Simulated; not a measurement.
TaSi2: strain energy, fitted

TaSi2, P6_422, a = 4.761 Å, c = 6.556 Å. The structure is a COD entry; whether it is the stable form wasn't checked. The program: PBEsol, PAW, 420 eV, Γ-centred 12×12×6 mesh on 9 atoms, Gaussian smearing 0.10 eV; no spin polarisation. Series: strain along c alone, the other axes held, atoms relaxed; x is the strain in per cent. y is the free energy over the unstrained cell, V0 = 14.300 Å³/atom.

```tsv
x (%)	y (meV/atom)
-4.0	37.31
-2.0	?
0.0	0.00
2.0	7.98
4.0	29.91
```

Problem. Fit y = c2 x² + c3 x³ to the other rows, turn c2 into a modulus, and predict the missing energy.

Solution. Least squares on the rows shown. y = 2.1009 x² − 0.057775 x³. In eV per unit strain² c2 is 21.01; this is C33 with relaxed ions (E = ½ C33 V0 ε²): 2 × 21.01 × 160.2 / (14.300) = 471 GPa. At x = -2.0 the fit asked for gives 8.87 meV/atom. The run gave 8.79 meV/atom, so the fit is 0.08 meV/atom too high, a small miss on the scale of the series.

Spin–orbit coupling is left out, which can shift energies with elements as heavy as these.

Cost: 5 runs of about 8.7 core-minutes in all, on AMD EPYC 7R43 (Zen 3) (shared hosts).